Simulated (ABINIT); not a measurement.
HfPbO3:

```
Pb Hf O
1.0
     4.15548    0.00000    0.00000
     0.00000    4.15548    0.00000
     0.00000    0.00000    4.15548
Pb Hf O
1 1 3
Direct
  0.00000 0.00000 0.00000
  0.50000 0.50000 0.50000
  0.50000 0.50000 0.00000
  0.50000 0.00000 0.50000
  0.00000 0.50000 0.50000
```

The cell comes from a database or a generator and needn't be the stable form of this composition.

* Program: ABINIT 10.8.3 (patched build)
* Task: relaxation of cell and atoms
* Functional: LDA
* Potentials or basis: JTH PAW LDA v2.0
* Cutoff: 626 eV
* k mesh: 5 × 5 × 5
* Occupations: fermi-dirac, width 0.05 eV
* Spin: no spin polarisation

At the start: pressure -10.2 GPa; volume 14.35 Å³/atom.

How do energy, volume and symmetry change on relaxing?

Over 5 steps the energy falls by 28.3 meV/atom and the volume is 13.51 Å³/atom (-5.9 %); space group Pm-3m (No. 221, to 0.05 Å).

Step by step:
```
step  energy change (eV)  largest force (eV/Å)  pressure (GPa)  volume (Å³)
   1              0.0000                0.0000          -10.18        71.76
   2             -0.1075                0.0000           -5.26        69.55
   3             -0.1413                0.0000            0.49        67.37
   4             -0.1416                0.0000           -0.02        67.55
   5             -0.1416                0.0000            0.00        67.54
```

Final structure:
```
Pb Hf O
1.0
     4.07245    0.00000    0.00000
     0.00000    4.07245    0.00000
     0.00000    0.00000    4.07245
Pb Hf O
1 1 3
Cartesian
  0.0000 0.0000 0.0000
  2.0362 2.0362 2.0362
  2.0362 2.0362 0.0000
  2.0362 0.0000 2.0362
  0.0000 2.0362 2.0362
```

Run time: a run of the LDA cell relaxation behind this (5 atoms in its input) needed 3.1 min of wall time on one thread of Arm Neoverse V2. The command was `abinit run.abi > log 2>&1`. The host was shared with other jobs.
